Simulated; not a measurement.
# ZrS (Fm-3m): notebook

The runs below take ZrS through elastic constants, band structure, phonons, with PBE, RPBE, PBEsol.

All numbers are computed with an electronic-structure code; they aren't measurements. Logs are shortened: lines on timing, memory, paths and dates and some standing lists are left out, and cuts for length are marked.

### Step 1. Starting point

It takes space group Fm-3m (No. 225, cubic). The conventional cell has a = 5.250 Å, b = 5.250 Å, c = 5.250 Å, α = 90.00°, β = 90.00°, γ = 90.00°. Zr (site symmetry m-3m) is surrounded by 6 S at 2.62 Å. S (site symmetry m-3m) has 6 Zr at 2.62 Å as nearest neighbours.

### Step 2. Elastic constants, PBE

Contents of input.yaml:

```yaml
crystal:
  lattice:
    - [0.0, 2.625, 2.625]
    - [2.625, 0.0, 2.625]
    - [2.625, 2.625, 0.0]
  atoms:
    - { symbol: Zr, position: [0.0, 0.0, 0.0] }
    - { symbol: S, position: [0.5, 0.5, 0.5] }
kpoints:
  mp_grid: { grid: [7, 7, 7] }
scf:
  occupations: { method: fermi_dirac, width: 0.05 }
hamiltonian:
  xc: pbe
  pseudopotentials: { kind: all_electron, lapw: { basis_error: 0.001 } }
output:
  forces: true
  stress: true
elastic:
  mode: relaxed_ion
  stencil: two_point
```

Potentials or basis: all-electron LAPW, scalar-relativistic.

On the command line:

```
> dft run input.yaml --threads 1 --pin off --max-ram 3072MiB --backend cpu --events-out ev --progress --plain --runs-dir out
```

Standard output:

```text
Warning: RAYON_NUM_THREADS=1 ignored (pool sized by the plan → 1); use --threads N
LAPW: plane waves up to 7.664 Å⁻¹, error target 1.0e-3 eV per atom; small_component_spin mean_spin; S in spheres of 1.150 Å, 14 of its electrons in bands, Dirac shells []; Zr in spheres of 1.397 Å, 28 of its electrons in bands, Dirac shells [] (how accurate: hamiltonian.pseudopotentials.lapw.basis_error, Limitations)
Engine: dft, aarch64-unknown-linux-gnu
Pseudopotentials: kind: all_electron
Pseudopotential: Zr, LAPW, valence charge 28, lapw/all_electron/scalar/gaussian/Zr, Koelling and Harmon's equation, gaussian nucleus
Pseudopotential: S, LAPW, valence charge 14, lapw/all_electron/scalar/gaussian/S, Koelling and Harmon's equation, gaussian nucleus
Functional definition: PBE
  parameter kappa = 0.804
  parameter beta = 0.06672455060314922
  exchange = pbe_x(kappa = kappa, mu = beta*pi^2/3)
  correlation = pbe_c(beta = beta)
Crystal: 2 atoms, lattice volume = 36.176 Å³
Basis set: ecut = 223.81240208759007 eV, 283 PW (Γ), exchange–correlation at level 2
Bands: 26, of which v1, the nominal top of the filled ones, is band 21 counted from 1 (20 counted from 0)
Symmetry: 48 space group operations
Space group: Fm-3m (ITA 225), of the structure as read, at distance tolerance 3.3e-5 Å
k-points: 20 of 343
Non-local potential: Zr, projectors of the file, none
Non-local potential: S, projectors of the file, none
Initial density: superposition of atomic densities (chi_scale 0.1, normalization cell, long waves kept (reshape's long-wave potential 0.00 eV rms))
Initial wavefunctions: plane waves of lowest kinetic energy (no species holds an atomic orbital)
Functional: x = pbe(κ = 0.804, μ = 0.2195149727645171), c = pbe(β = 0.06672455060314922)
iter 1 solved again at ethr=1.17e-3 eV; its pass at ethr=1.00e-1 eV (dr2=4.92e-1 eV) is discarded
SCF iter   1: F=—  HF=-108792.748084 eV  |F-HF|=—  |Δ(HF+E_count)|=         —  Δρ=2.73e-2  dr2=4.93e-1  ethr=1.17e-3  ⟨swp⟩=2.0  Hψ=3312  notcnv=0
preconditioner: auto → Kerker (q_TF=auto, 2.797 Å⁻¹)  [metal: Δε(μ)=0.084 eV  Ē_g=9.626 eV  σ=0.050 eV  W_gap=0.39  n_scr=14 (ndim 8)  ℏωp=19.5 eV  f_vac=0.000  D(μ)=1.08/eV (n_scr^D=8)]
SCF iter   2: F=—  HF=-108792.598606 eV  |F-HF|=—  |Δ(HF+E_count)|=   1.49e-1  Δρ=1.36e-2  dr2=1.24e-1  ethr=1.17e-3  ⟨swp⟩=2.0  Hψ=1654  notcnv=0
SCF iter   3: F=—  HF=-108792.588143 eV  |F-HF|=—  |Δ(HF+E_count)|=   1.05e-2  Δρ=8.44e-3  dr2=4.92e-2  ethr=2.96e-4  ⟨swp⟩=2.0  Hψ=1541  notcnv=0
iter 4 solved again at ethr=1.70e-6 eV; its pass at ethr=1.17e-4 eV (dr2=7.13e-4 eV) is discarded
SCF iter   4: F=—  HF=-108792.585401 eV  |F-HF|=—  |Δ(HF+E_count)|=         —  Δρ=1.70e-3  dr2=7.15e-4  ethr=1.70e-6  ⟨swp⟩=2.0  Hψ=2680  notcnv=0
the basis was enlarged: its passes take 218.6 KiB over the memory plan, 1 of 1 planned eigensolver slots
[... 89 lines left out ...]
  E_atoms      = -108778.393982  (free atoms, spherical and without spin; not in F)
  Σ components = -108792.584382   (vs F -108792.584382, Δ=0.00e0)
  Basis errors (estimates in eV, not in F): energy 3.7e-4 per atom: plane waves 3.3e-4 (1.9e-4 summed), levels above the bands 3.4e-57, relativity 7.5e-8, radial functions 3.5e-5, core shells 7.1e-7; eigenvalues (radial functions only) 1.0e-6; not estimated: angular momenta, meshes, grids; target (lapw.basis_error) 1.0e-3; muffin-tin radii S 1.150 Å, Zr 1.397 Å
--- Forces (eV/Å), atoms counted from 1 ---
  atom   1  Zr    -0.00000000     0.00000000     0.00000000
  atom   2  S      0.00000000    -0.00000000     0.00000000
  max |Σ_I F_I| component: 2.79e-30 eV/Å
--- Stress (GPa, compression-positive) ---
       -1.532848      -0.000000       0.000000
       -0.000000      -1.532848       0.000000
        0.000000       0.000000      -1.532848
  P = ⅓ Tr σ = -1.5328 GPa (-15.328 kbar)
--- Band table (eV; the first three rows and the last of 20) ---
  k-point 0: bands = ["-296.7303", "-296.7303", "-296.7303", "-191.1751", "-153.8908", "-153.8908", "-153.8789", "-153.8789", "-153.8789", "-135.9482", "-135.9482", "-135.9482", "-33.8253", "-11.7895", "-11.7895", "-11.7895", "0.3618", "12.6734", "12.6734", "12.6734", "14.8588", "14.8588", "14.8588", "15.5274", "15.5274", "18.0738"]
  k-point 1: bands = ["-296.7303", "-296.7303", "-296.7303", "-191.1751", "-153.8908", "-153.8908", "-153.8789", "-153.8789", "-153.8789", "-135.9482", "-135.9482", "-135.9482", "-33.8204", "-11.8562", "-11.7952", "-11.7952", "0.6109", "11.4246", "11.8817", "11.8817", "15.2620", "15.2620", "15.2739", "16.7033", "16.7033", "19.1341"]
  k-point 2: bands = ["-296.7303", "-296.7303", "-296.7303", "-191.1751", "-153.8908", "-153.8908", "-153.8789", "-153.8789", "-153.8789", "-135.9482", "-135.9482", "-135.9482", "-33.8096", "-12.0016", "-11.8079", "-11.8079", "1.2249", "9.5926", "10.8734", "10.8734", "15.9413", "16.2445", "16.2445", "18.9248", "18.9248", "20.4493"]
  k-point 19: bands = ["-296.7303", "-296.7303", "-296.7303", "-191.1751", "-153.8908", "-153.8908", "-153.8789", "-153.8789", "-153.8789", "-135.9482", "-135.9482", "-135.9482", "-33.7920", "-11.9874", "-11.9840", "-11.8859", "1.5285", "9.7879", "10.2044", "10.5719", "15.6923", "16.8568", "18.2754", "18.4499", "18.7416", "22.8542"]
--- Elastic constants: 2 strain directions × 2 members + reference (group order 48) ---
  dense FFT box of the reference and of every strained cell: 20×20×20
  strains applied: 11, 23; error gains: componentwise 1.00 (the most a stress slope's error grows in a printed constant), spectral 1.73 (1 for all six strains in a standard setting)
  C = ∂σ_k/∂η_j (tension-positive GPa; Voigt order 11 22 33 23 13 12):
       318.568     30.952     30.952      0.000      0.000     -0.000
        30.952    318.568     30.952     -0.000     -0.000      0.000
        30.952     30.952    318.568     -0.000     -0.000      0.000
         0.000     -0.000     -0.000     17.483      0.000      0.000
         0.000     -0.000     -0.000     -0.000     17.483      0.000
         0.000     -0.000      0.000     -0.000     -0.000     17.483
  reference stress σ⁰ (GPa):      1.533      1.533      1.533      0.000     -0.000      0.000
  no Pulay correction (none for the plane-wave cutoff is built on LAPW): the batch's stresses and constants are at fixed plane waves
  C* (energy form; C + prestress term) asymmetry max|C*_kj − C*_jk| = 7.105e-15 GPa — a small one proves nothing (zero by symmetry where the batch's group is 432, −43m or m−3m); a large one is finite-difference/SCF noise where every solve meets its electron count
  moduli (Voigt/Reuss/Hill, GPa): K = 126.82/126.82/126.82   G = 68.01/26.95/47.48   E = 126.64   ν = 0.334
  mechanically stable: yes (min eigenvalue of sym C = 17.48 GPa)
  where every solve meets its electron count the energy-path curvature estimates C_jj along a normal strain and C_jj − ¼(σ⁰_aa + σ⁰_bb) along a shear (ab), closely only under elastic.basis: deformed
  strain η (Voigt 11):  stress-route row diagonal C_11 = 318.57 GPa, energy-path curvature d²(F+E_count)/dδ²/Ω₀ = 318.56 GPa
         δ    σ_11 (GPa)             F (eV)   n_scf  n_hpsi   n_pw
    -2.000e-3       0.8865     -108792.5849284      10   39767    286   relax 0 steps, max|allowed force component| 4.44e-31 eV/Å
     2.000e-3       2.1607     -108792.5835469      10   39780    286   relax 0 steps, max|allowed force component| 6.96e-31 eV/Å
  strain η (Voigt 23):  stress-route row diagonal C_44 = 17.48 GPa, energy-path curvature d²(F+E_count)/dδ²/Ω₀ = 16.71 GPa
         δ    σ_23 (GPa)             F (eV)   n_scf  n_hpsi   n_pw
    -2.000e-3      -0.0350     -108792.5843740       9   59611    286   relax 0 steps, max|allowed force component| 5.42e-31 eV/Å
     2.000e-3       0.0350     -108792.5843740       9   59577    286   relax 0 steps, max|allowed force component| 6.36e-30 eV/Å
```

Run time: 35 s. Hardware: 1 thread of Arm Neoverse V2, shared host; peak memory 0.34 GiB.

Results:

```yaml
Free_energy: -108792.5844 eV
Pressure: -1.5 GPa
Band_gap_on_the_k_mesh: none (metal or under the smearing width)
Elastic_constants_C11_C12_C44: 319, 31, 17 GPa
Voigt_bulk_modulus: 127 GPa
```

Levels at points of the mesh, in eV from the Fermi level:
```csv
k point,band 17,band 18,band 19,band 20,band 21,band 22,band 23,band 24,band 25,band 26
"(0.00, 0.00, 0.00)",-15.84,-3.53,-3.53,-3.53,-1.34,-1.34,-1.34,-0.67,-0.67,1.87
```

Elastic tensor in Voigt notation (GPa, in the Cartesian axes of the cell as first typed):
```
319  31  31   0   0   0
 31 319  31   0   0   0
 31  31 319   0   0   0
  0   0   0  17   0   0
  0   0   0   0  17   0
  0   0   0   0   0  17
```

Caveat: the k mesh is thin for a metal, which can move the energy by tens of meV per atom; a metal's response needs a denser mesh; elastic constants of metals need much finer meshes, so these are rough.

### Step 3. Band structure, RPBE

Contents of input.yaml:

```yaml
crystal:
  lattice:
    - [0.0, 2.625, 2.625]
    - [2.625, 0.0, 2.625]
    - [2.625, 2.625, 0.0]
  atoms:
    - { symbol: Zr, position: [0.0, 0.0, 0.0] }
    - { symbol: S, position: [0.5, 0.5, 0.5] }
kpoints:
  mp_grid: { grid: [9, 9, 9] }
  band_path:
    path:
      - [0.0, 0.0, 0.0]
      - [0.5, 0.0, 0.5]
      - [0.5, 0.25, 0.75]
      - [0.375, 0.375, 0.75]
      - [0.0, 0.0, 0.0]
      - [0.5, 0.5, 0.5]
      - [0.625, 0.25, 0.625]
      - [0.5, 0.25, 0.75]
    npoints: 12
scf:
  occupations: { method: fermi_dirac, width: 0.05 }
hamiltonian:
  xc: rpbe
  pseudopotentials: { kind: all_electron, lapw: { basis_error: 0.001 } }
output:
  forces: true
  stress: true
  eigenvalues: true
```

Potentials or basis: all-electron LAPW, scalar-relativistic.

On the command line:

```
> dft run input.yaml --threads 1 --pin off --max-ram 3072MiB --backend cpu --events-out ev --progress --plain --runs-dir out
```

Standard output:

```text
Warning: RAYON_NUM_THREADS=1 ignored (pool sized by the plan → 1); use --threads N
LAPW: plane waves up to 7.456 Å⁻¹, error target 1.0e-3 eV per atom; small_component_spin mean_spin; S in spheres of 1.182 Å, 14 of its electrons in bands, Dirac shells []; Zr in spheres of 1.443 Å, 28 of its electrons in bands, Dirac shells [] (how accurate: hamiltonian.pseudopotentials.lapw.basis_error, Limitations)
[... 4 set-up lines as earlier in the session ...]
[... 50 lines left out ...]
  atom   2  S      0.00000000    -0.00000000    -0.00000000
  max |Σ_I F_I| component: 1.31e-30 eV/Å
--- Stress (GPa, compression-positive) ---
        0.881870       0.000000      -0.000000
        0.000000       0.881870       0.000000
       -0.000000       0.000000       0.881870
  P = ⅓ Tr σ = 0.8819 GPa (8.819 kbar)
--- Band table (eV; the first three rows and the last of 35) ---
  k-point 0: bands = ["-296.6731", "-296.6731", "-296.6731", "-191.3457", "-153.7703", "-153.7703", "-153.7582", "-153.7582", "-153.7582", "-135.9093", "-135.9093", "-135.9093", "-33.7446", "-11.7120", "-11.7120", "-11.7120", "0.4204", "12.7292", "12.7292", "12.7292", "14.9692", "14.9692", "14.9692", "15.6351", "15.6351", "18.2126"]
  k-point 1: bands = ["-296.6731", "-296.6731", "-296.6731", "-191.3457", "-153.7703", "-153.7703", "-153.7582", "-153.7582", "-153.7582", "-135.9093", "-135.9093", "-135.9093", "-33.7416", "-11.7535", "-11.7155", "-11.7155", "0.5731", "11.8960", "12.1938", "12.1938", "15.2268", "15.2268", "15.2629", "16.3921", "16.3921", "18.8903"]
  k-point 2: bands = ["-296.6731", "-296.6731", "-296.6731", "-191.3457", "-153.7703", "-153.7703", "-153.7582", "-153.7582", "-153.7582", "-135.9093", "-135.9093", "-135.9093", "-33.7341", "-11.8562", "-11.7244", "-11.7244", "0.9823", "10.4476", "11.3494", "11.3494", "15.7031", "15.8573", "15.8573", "17.9886", "17.9886", "20.2171"]
  k-point 34: bands = ["-296.6731", "-296.6731", "-296.6731", "-191.3457", "-153.7703", "-153.7703", "-153.7582", "-153.7582", "-153.7582", "-135.9093", "-135.9093", "-135.9093", "-33.7114", "-11.9227", "-11.8803", "-11.8197", "1.5675", "9.8927", "10.4629", "10.4834", "15.8829", "16.8181", "18.1054", "18.6207", "18.9421", "23.1454"]
```

bands.tsv:

```text
# k_distance	band_0	band_1	band_2	band_3	band_4	band_5	band_6	band_7	band_8	band_9	band_10	band_11	band_12	band_13	band_14	band_15	band_16	band_17	band_18	band_19	band_20	band_21	band_22	band_23	band_24	band_25
[... 96 lines left out ...]
5.644936	-312.935016	-312.935016	-312.935016	-207.607599	-170.032197	-170.032197	-170.020141	-170.020141	-170.020141	-152.171214	-152.171213	-152.171213	-49.972814	-28.165036	-28.155448	-28.095022	-14.704768	-6.102287	-5.935000	-5.850546	-0.104899	0.250025	1.838243	2.388410	2.398064	7.546519
5.680197	-312.935016	-312.935016	-312.935016	-207.607599	-170.032197	-170.032197	-170.020141	-170.020141	-170.020141	-152.171214	-152.171213	-152.171213	-49.972797	-28.159963	-28.159963	-28.095831	-14.704248	-6.092156	-5.899654	-5.899654	0.072976	0.072976	1.834556	2.380725	2.399767	7.669517
```

Run time: 11 s. Hardware: 1 thread of Arm Neoverse V2, shared host; peak memory 0.28 GiB.

Results:

* Free energy: -108802.7201 eV
* Pressure: 0.9 GPa
* Band gap along the path: none (metal or under the smearing width)

Levels at the corners of the path, in eV from the Fermi level:
| point | band 19 | band 20 | band 21 | band 22 | band 23 | band 24 |
| --- | --- | --- | --- | --- | --- | --- |
| Γ | -3.53 | -3.53 | -1.29 | -1.29 | -1.29 | -0.63 |
| X | -4.47 | -4.47 | -3.37 | 0.55 | 2.39 | 2.39 |
| W | -5.90 | -5.90 | 0.07 | 0.07 | 1.83 | 2.38 |
| K | -6.11 | -5.28 | -1.41 | 1.81 | 2.00 | 2.47 |
| Γ | -3.53 | -3.53 | -1.29 | -1.29 | -1.29 | -0.63 |
| L | -5.94 | -5.94 | 1.50 | 1.50 | 1.82 | 1.96 |
| U | -6.11 | -5.28 | -1.41 | 1.81 | 2.00 | 2.47 |
| W | -5.90 | -5.90 | 0.07 | 0.07 | 1.83 | 2.38 |

(Continued in part 2 of 2.)
